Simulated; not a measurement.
# NbRh (Pmma): a series of runs

Runs on NbRh. Level: LDA. Tasks: single point, equation of state.

Program: an electronic-structure code. These are calculated values, not measurements. Logs are shortened: lines on timing, memory, paths and dates and some standing lists are left out, and cuts for length are marked.

### 1 The crystal as given

Symmetry: Pmma, No. 51, orthorhombic system. Conventional cell: a = 4.510 Å, b = 2.813 Å, c = 4.808 Å, α = 90.00°, β = 90.00°, γ = 90.00°. Around Rh (site symmetry mm2) lie 8 Nb at 2.74 to 2.83 Å and 4 Rh at 2.80 to 2.81 Å. Nb (site symmetry mm2) is surrounded by 8 Rh at 2.74 to 2.83 Å and 4 Nb at 2.81 to 2.85 Å.

### 2 Single point, LDA, 14.33 Å³/atom (volume scaled by 0.94)

Contents of input.yaml:

```yaml
crystal:
  lattice:
    - [4.4179333503, 0.0, 0.0]
    - [0.0, 2.7555757238, 0.0]
    - [0.0, 0.0, 4.7098500107]
  atoms:
    - { symbol: Rh, position: [0.75, 0.5, 0.328] }
    - { symbol: Rh, position: [0.25, 0.5, 0.672] }
    - { symbol: Nb, position: [0.75, 0.0, 0.818] }
    - { symbol: Nb, position: [0.25, 0.0, 0.182] }
hamiltonian:
  xc: lda
  pseudopotentials: { kind: paw }
kpoints:
  mp_grid: { grid: [6, 9, 6] }
scf:
  occupations: { method: fermi_dirac, width: 0.05 }
output:
  forces: true
  stress: true
  eigenvalues: true
```

Potentials or basis: built-in PAW.

Command:

```console
$ dft run input.yaml --threads 2 --pin off --max-ram 5632MiB --backend cpu --events-out ev --progress --plain --runs-dir out
```

Standard output:

```text
Warning: RAYON_NUM_THREADS=2 ignored (pool sized by the plan → 2); use --threads N
Engine: dft, aarch64-unknown-linux-gnu
Pseudopotentials: kind: paw
Pseudopotential: Rh, paw, valence charge 17, recommended cutoff 420 eV (normal), Rh.paw
Pseudopotential: Nb, paw, valence charge 13, recommended cutoff 420 eV (normal), Nb.paw
Functional definition: SPW92
  exchange = slater_x
  correlation = pw_c
Crystal: 4 atoms, lattice volume = 57.337 Å³
Basis set: ecut = 420 eV, 1129 PW (Γ)
Bands: 36, of which v1, the nominal top of the filled ones, is band 30 counted from 1 (29 counted from 0)
Symmetry: 8 space group operations
Space group: Pmma (ITA 51), of the structure as read, at distance tolerance 3.9e-5 Å
k-points: 80 of 324
Non-local potential: Rh, projectors of the file, l = 0: 3, l = 1: 2, l = 2: 2, l = 3: 1
Non-local potential: Nb, projectors of the file, l = 0: 3, l = 1: 2, l = 2: 2, l = 3: 1
PAW form: soft (Blöchl's): semilocal exchange-correlation on the pseudo side does not see the compensation charge
PAW frozen core: Rh, regenerated for the run's functional, and the local potential with it (the file was generated under x = pbe(κ = 0.804, μ = 0.2195149727645171), c = pbe(β = 0.06672455060314922))
PAW frozen core: Nb, regenerated for the run's functional, and the local potential with it (the file was generated under x = pbe(κ = 0.804, μ = 0.2195149727645171), c = pbe(β = 0.06672455060314922))
PAW one-centre angular grid: Rh, 590 points (default); XC on 64 Gauss nodes
PAW one-centre angular grid: Nb, 590 points (default); XC on 64 Gauss nodes
Initial density: superposition of atomic densities (neutral atoms: chi_scale 0, normalization atom), corrected by the library's trained network
Initial wavefunctions: pseudopotential atomic-orbital guess
Functional: x = slater, c = lda
SCF iter   1: F=—  HF=-21443.947740 eV  |F-HF|=—  |Δ(HF+E_count)|=         —  Δρ=1.01e-2  dr2=1.99e-2  ethr=1.77e-3  ⟨swp⟩=5.4  Hψ=9860  notcnv=0
preconditioner: auto → Kerker (q_TF=auto, 2.749 Å⁻¹)  [metal: Δε(μ)=0.010 eV  Ē_g=5.073 eV  σ=0.050 eV  W_gap=0.05  n_scr=20 (ndim 8)  ℏωp=25.9 eV  f_vac=0.000  D(μ)=4.51/eV (n_scr^D=46)]
SCF iter   2: F=—  HF=-21443.945922 eV  |F-HF|=—  |Δ(HF+E_count)|=   1.82e-3  Δρ=5.38e-3  dr2=6.63e-3  ethr=3.32e-5  ⟨swp⟩=1.7  Hψ=3841  notcnv=0
SCF iter   3: F=—  HF=-21443.944523 eV  |F-HF|=—  |Δ(HF+E_count)|=   1.40e-3  Δρ=6.64e-4  dr2=1.58e-4  ethr=1.11e-5  ⟨swp⟩=2.5  Hψ=4876  notcnv=0
SCF iter   4: F=—  HF=-21443.944496 eV  |F-HF|=—  |Δ(HF+E_count)|=   2.76e-5  Δρ=1.34e-4  dr2=8.02e-6  ethr=2.63e-7  ⟨swp⟩=2.5  Hψ=3969  notcnv=0
SCF iter   5: F=—  HF=-21443.944493 eV  |F-HF|=—  |Δ(HF+E_count)|=   2.95e-6  Δρ=3.07e-5  dr2=3.93e-7  ethr=1.34e-8  ⟨swp⟩=2.0  Hψ=3914  notcnv=0
SCF iter   6: F=-21443.944493 eV  HF=-21443.944493 eV  |F-HF|=9.30e-9  |Δ(HF+E_count)|=   7.16e-8  Δρ=7.45e-6  dr2=2.03e-8  ethr=1.67e-10  ⟨swp⟩=5.2  Hψ=10082  notcnv=0
SCF 1 converged in 6 iterations: F = -21443.944493 eV  dr2 = 2.03e-8
SCF converged after 6 iterations
Free energy (F): -21443.944493 eV
Harris-Foulkes:  -21443.944493 eV  (|F-HF|=9.30e-9)
Internal energy: -21443.907898 eV  (E = F + TS)
E sigma→0 (E₀):  -21443.926195 eV
Entropy (-TS):   -0.036594 eV (-9.149 meV/atom)
Fermi energy:    22.179985 eV
--- Per-component energies (eV) ---
  E_band       = -211.492303
  E_kinetic    = 1954.358732
  E_local      = -4528.948430  (includes V_loc(G=0)·N_el)
  E_nonlocal   = 969.288265
  E_hartree    = 1578.170189
  E_xc         = -797.065850
  E_vxc        = -990.710799  (∫ρ·V_xc dr)
  E_paw        = -12858.933669  (= ΣΔE_a)
  E_vpaw       = -771.827431  (= ΣTr[D̂ρ^β])
  E_aug_tail   = 0.001519  (compensation charges beyond the density's cutoff)
  E_ewald      = -7762.875008
  E_core_change = 2.096353  (= ΣΔE_core)
  E_smearing   = -0.036594  (= −TS)
  E_closure    = 0.000000  (closes the sum)
  Σ components = -21443.944493   (vs F -21443.944493, Δ=0.00e0)
--- Forces (eV/Å), atoms counted from 1 ---
  atom   1  Rh     0.00000000     0.00000000    -0.71395265
  atom   2  Rh     0.00000000     0.00000000     0.71395265
  atom   3  Nb     0.00000000     0.00000000    -0.26868790
  atom   4  Nb     0.00000000     0.00000000     0.26868790
  max |Σ_I F_I| component: 0.00e0 eV/Å
--- Stress (GPa, compression-positive) ---
       13.126704       0.000000       0.000000
        0.000000       9.363161       0.000000
        0.000000       0.000000      18.741602
  P = ⅓ Tr σ = 13.7438 GPa (137.438 kbar)
--- Band table (eV; the first three rows and the last of 80) ---
  k-point 0: bands = ["-56.3024", "-56.2706", "-32.3935", "-32.2501", "-24.3959", "-24.3448", "-24.2408", "-24.1804", "-24.1289", "-24.0968", "-8.8738", "-8.7263", "-8.3355", "-8.1897", "-7.8567", "-7.7528", "14.7559", "16.4376", "16.4530", "16.8330", "17.1817", "19.4654", "19.6290", "19.7022", "20.3838", "20.4065", "20.5001", "20.8120", "21.4807", "22.0293", "22.1406", "22.4532", "23.8806", "25.4423", "25.8389", "26.1441"]
  k-point 1: bands = ["-56.3023", "-56.2707", "-32.3946", "-32.2510", "-24.3948", "-24.3411", "-24.2376", "-24.1814", "-24.1286", "-24.0971", "-8.8717", "-8.7277", "-8.3571", "-8.1931", "-7.8583", "-7.7532", "15.0296", "16.5526", "16.6468", "17.0268", "17.2265", "19.4910", "19.5239", "19.8644", "20.3343", "20.3789", "20.5302", "20.7345", "21.3665", "21.6913", "21.9066", "22.2787", "23.0643", "25.7796", "25.7965", "26.2776"]
  k-point 2: bands = ["-56.3021", "-56.2709", "-32.3968", "-32.2528", "-24.3927", "-24.3336", "-24.2313", "-24.1835", "-24.1279", "-24.0975", "-8.8673", "-8.7289", "-8.4018", "-8.1998", "-7.8615", "-7.7539", "15.7541", "16.8019", "17.0510", "17.3118", "17.5558", "19.0592", "19.6697", "19.8442", "20.2566", "20.2900", "20.5509", "20.7986", "20.8326", "21.1740", "21.5858", "21.8856", "22.5144", "24.6685", "25.0112", "25.5021"]
  k-point 79: bands = ["-56.2587", "-56.2587", "-32.1649", "-32.1649", "-24.4243", "-24.4243", "-24.3482", "-24.3482", "-24.1627", "-24.1627", "-9.0263", "-9.0263", "-8.6987", "-8.6987", "-8.0842", "-8.0842", "16.5148", "16.5148", "16.6367", "16.6367", "18.0402", "18.0402", "18.0856", "18.0856", "21.0155", "21.0155", "22.5614", "22.5614", "23.0035", "23.0035", "24.1090", "24.1090", "24.6950", "24.6950", "26.2771", "26.2771"]
```

It took 3.1 s on 2 threads of Arm Neoverse V2, shared host; peak memory 0.4 GiB.

Results:

```
Free energy            : -21443.9445 eV
Pressure               : 13.7 GPa
Largest force          : 0.714 eV/Å
Band gap on the k mesh : none (metal or under the smearing width)
```

Caveat: the PAW data sets come from PBE, with cores solved anew for the run's functional, which leaves a small shift of forces and pressure.

### 3 Single point, LDA, 14.64 Å³/atom (volume scaled by 0.96)

Edit input.yaml of step 2 so:

```diff
@@ -2,5 +2,5 @@
   lattice:
-    - [4.4179333503, 0.0, 0.0]
-    - [0.0, 2.7555757238, 0.0]
-    - [0.0, 0.0, 4.7098500107]
+    - [4.4490465821, 0.0, 0.0]
+    - [0.0, 2.774981826, 0.0]
+    - [0.0, 0.0, 4.7430190614]
   atoms:
```

Potentials or basis: built-in PAW.

Command:

```console
$ dft run input.yaml --threads 2 --pin off --max-ram 5632MiB --backend cpu --events-out ev --progress --plain --runs-dir out
```

Run time: 3.2 s. Hardware: 2 threads of Arm Neoverse V2, shared host; peak memory 0.4 GiB.

The run converged. Its results:

```
Free energy            : -21444.0245 eV
Pressure               : 7.4 GPa
Largest force          : 0.690 eV/Å
Band gap on the k mesh : none (metal or under the smearing width)
```

Caveat: the PAW data sets come from PBE, with cores solved anew for the run's functional, which leaves a small shift of forces and pressure.

### 4 Single point, LDA, 14.94 Å³/atom (volume scaled by 0.98)

Edit input.yaml of step 3 so:

```diff
@@ -2,5 +2,5 @@
   lattice:
-    - [4.4490465821, 0.0, 0.0]
-    - [0.0, 2.774981826, 0.0]
-    - [0.0, 0.0, 4.7430190614]
+    - [4.4797306316, 0.0, 0.0]
+    - [0.0, 2.7941202365, 0.0]
+    - [0.0, 0.0, 4.7757305713]
   atoms:
```

Command:

```console
$ dft run input.yaml --threads 2 --pin off --max-ram 5632MiB --backend cpu --events-out ev --progress --plain --runs-dir out
```

Run time: 3.4 s. Hardware: 2 threads of Arm Neoverse V2, shared host; peak memory 0.4 GiB.

Results (log left out):

* Free energy: -21444.0588 eV
* Pressure: 1.7 GPa
* Largest force: 0.667 eV/Å
* Band gap on the k mesh: none (metal or under the smearing width)

Caveat: the PAW data sets come from PBE, with cores solved anew for the run's functional, which leaves a small shift of forces and pressure.

### 5 Single point, LDA, 15.25 Å³/atom

Edit input.yaml of step 4 so:

```diff
@@ -2,5 +2,5 @@
   lattice:
-    - [4.4797306316, 0.0, 0.0]
-    - [0.0, 2.7941202365, 0.0]
-    - [0.0, 0.0, 4.7757305713]
+    - [4.51, 0.0, 0.0]
+    - [0.0, 2.813, 0.0]
+    - [0.0, 0.0, 4.808]
   atoms:
```

Command:

```console
$ dft run input.yaml --threads 2 --pin off --max-ram 5632MiB --backend cpu --events-out ev --progress --plain --runs-dir out
```

It took 3.6 s on 2 threads of Arm Neoverse V2, shared host; peak memory 0.41 GiB.

Results (log left out):

```yaml
Free_energy: -21444.0520 eV
Pressure: -3.4 GPa
Largest_force: 0.647 eV/Å
Band_gap_on_the_k_mesh: none (metal or under the smearing width)
```

Caveat: the PAW data sets come from PBE, with cores solved anew for the run's functional, which leaves a small shift of forces and pressure.

### 6 Single point, LDA, 15.55 Å³/atom (volume scaled by 1.02)

Edit input.yaml of step 5 so:

```diff
@@ -2,5 +2,5 @@
   lattice:
-    - [4.51, 0.0, 0.0]
-    - [0.0, 2.813, 0.0]
-    - [0.0, 0.0, 4.808]
+    - [4.5398684201, 0.0, 0.0]
+    - [0.0, 2.831629682, 0.0]
+    - [0.0, 0.0, 4.8398419876]
   atoms:
@@ -21 +21,5 @@
   eigenvalues: true
+  write_density: true
+  write_potential: true
+  elf: true
+  volumetric_format: npy
```

Potentials or basis: built-in PAW.

Command:

```console
$ dft run input.yaml --threads 2 --pin off --max-ram 5632MiB --backend cpu --events-out ev --progress --plain --runs-dir out
```

Run time: 5.2 s. Hardware: 2 threads of Arm Neoverse V2, shared host; peak memory 0.41 GiB.

Results (log left out):

- Free energy: -21444.0085 eV
- Pressure: -8.0 GPa
- Largest force: 0.628 eV/Å
- Band gap on the k mesh: none (metal or under the smearing width)

Caveat: the PAW data sets come from PBE, with cores solved anew for the run's functional, which leaves a small shift of forces and pressure.

### 7 Single point, LDA, 15.86 Å³/atom (volume scaled by 1.04)

Edit input.yaml of step 6 so:

```diff
@@ -2,5 +2,5 @@
   lattice:
-    - [4.5398684201, 0.0, 0.0]
-    - [0.0, 2.831629682, 0.0]
-    - [0.0, 0.0, 4.8398419876]
+    - [4.5693489112, 0.0, 0.0]
+    - [0.0, 2.8500174029, 0.0]
+    - [0.0, 0.0, 4.8712704136]
   atoms:
@@ -21,5 +21 @@
   eigenvalues: true
-  write_density: true
-  write_potential: true
-  elf: true
-  volumetric_format: npy
```

Command:

```console
$ dft run input.yaml --threads 2 --pin off --max-ram 5632MiB --backend cpu --events-out ev --progress --plain --runs-dir out
```

Run time: 3.7 s. Hardware: 2 threads of Arm Neoverse V2, shared host; peak memory 0.41 GiB.

Results (log left out):

| Quantity | Value |
| --- | --- |
| Free energy | -21443.9320 eV |
| Pressure | -12.0 GPa |
| Largest force | 0.611 eV/Å |
| Band gap on the k mesh | none (metal or under the smearing width) |

Caveat: the PAW data sets come from PBE, with cores solved anew for the run's functional, which leaves a small shift of forces and pressure.

### 8 Single point, LDA, 16.16 Å³/atom (volume scaled by 1.06)

Edit input.yaml of step 7 so:

```diff
@@ -2,5 +2,5 @@
   lattice:
-    - [4.5693489112, 0.0, 0.0]
-    - [0.0, 2.8500174029, 0.0]
-    - [0.0, 0.0, 4.8712704136]
+    - [4.5984538291, 0.0, 0.0]
+    - [0.0, 2.8681708695, 0.0]
+    - [0.0, 0.0, 4.9022984502]
   atoms:
```

Command:

```console
$ dft run input.yaml --threads 2 --pin off --max-ram 5632MiB --backend cpu --events-out ev --progress --plain --runs-dir out
```

Wall time 3.7 s (2 threads of Arm Neoverse V2, shared host); peak memory 0.41 GiB.

Results (log left out):

| Property | Result |
| --- | --- |
| Free energy | -21443.8261 eV |
| Pressure | -15.7 GPa |
| Largest force | 0.595 eV/Å |
| Band gap on the k mesh | none (metal or under the smearing width) |

Caveat: the PAW data sets come from PBE, with cores solved anew for the run's functional, which leaves a small shift of forces and pressure.

### 9 Equation of state, LDA

Potentials or basis: built-in PAW.

No new run: the results of the series are fitted here.

Results:

| Property | Result |
| --- | --- |
| Equilibrium volume | 15.04 Å³/atom |
| Bulk modulus at fixed shape and positions | 256 GPa |
| Pressure derivative of the bulk modulus | 4.4 |

Energy against volume, from the lowest point:
```tsv
volume (Å³/atom)	energy (meV/atom)
14.334	28.57
14.639	8.57
14.944	0.00
15.249	1.69
15.554	12.58
15.859	31.69
16.164	58.17
```

Caveat: the cell was scaled at fixed shape and fractional positions, which overstates the stiffness of a crystal with free parameters, most of all of layers and chains.
